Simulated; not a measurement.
# GaN: from supercell energies to defect levels (Mg on the Ga site)

Level of theory: DFT PBE, scalar-relativistic, plane waves, PAW. Settings: 420 eV cutoff, 2×2×2 k-mesh, Gaussian smearing of 0.01 eV, collinear spin in charge 0 alone.

Host crystal, relaxed:

```
Ga N
1.0
     0.00000    2.27424    2.27424
     2.27424    0.00000    2.27424
     2.27424    2.27424    0.00000
Ga N
1 1
Direct
  0.00000 0.00000 0.00000
  0.25000 0.25000 0.25000
```

The Mg on the Ga site was set at (0.000, 0.000, 0.000) of the host cell, in a supercell of 54 sites (635 Å³), relaxed at fixed cell in each charge q, from a start with the atoms near it displaced at random. The host's Kohn–Sham gap is 1.54 eV and its static dielectric constant 11.0 (mean). For each charge: the supercell's free energy over the neutral one with q electrons exchanged at the valence band top, F(q) − F(0) + qE_v; the image-charge term; and the term that aligns the potential far from the defect with the host's.

```
 q F(q) − F(0) + qE_v (eV) image charge (eV) alignment (eV)
 0                    0.000              0.000           0.000
-1                   -0.082              0.220           0.071
```

Add the terms and find the levels between neighbouring charges, ε(q/q′) = [A(q′) − A(q)]/(q − q′), with and without the two corrections.

A(q): 0.000 eV for 0, 0.209 eV for -1.
| level | corrected (eV over E_v) | uncorrected (eV) |
| --- | --- | --- |
| (0/-1) | 0.21 | -0.08 |

As a check, a point charge in a simple cubic cell of this volume has q²αe²/(2εL) = 0.216 q² eV (e² = 14.40 eV Å, α = 2.837, L = 8.60 Å); the shape of the real cell can change it somewhat. The term grows as q², so it pushes donor levels down and acceptor levels up. The program doubts the alignment for q = -1, so levels beside it are uncertain by about that term.

Which of these charges is lowest with the Fermi level at the valence band top, at mid-gap and at the conduction band bottom?

The line A(q) + qE_F that lies lowest gives the charge: 0 at E_F = 0.00 eV, -1 at E_F = 0.77 eV, -1 at E_F = 1.54 eV. In charge 0 the cell has partly filled levels, from a carrier spread over the host's bands, a defect level that the small cell broadens into a band, or a degenerate defect level, so the levels beside it are doubtful. Charges beyond those computed could lie lower near the band edges.

The neutral defect forms at 1.03 eV with atoms taken from and returned to the elements. What are the formation energies at those three Fermi levels, and what share of sites would hold the defect at 1200 K with E_F at mid-gap, if the host still stood at that temperature?

E_f = E_f(0) + A(q) + qE_F = 1.03, 0.46, -0.31 eV. In the dilute limit the share is exp(−E_f/k_BT) = exp(−0.465/0.1034) = 0.011, leaving out degeneracy and vibrational entropy. A negative value marks a Fermi level that can't be reached at these chemical potentials: the defect would form first and pull it back. Both elements stand at their elemental potentials, a limit that the host or competing compounds often put out of reach. The small cell and the narrow Kohn–Sham gap leave errors of tenths of an eV or more, which change the share by orders of magnitude.

Cost: 3 runs of about 66 core-minutes in all, on Intel Xeon Processor @ 2.50GHz (Skylake/Cascade Lake) (shared hosts).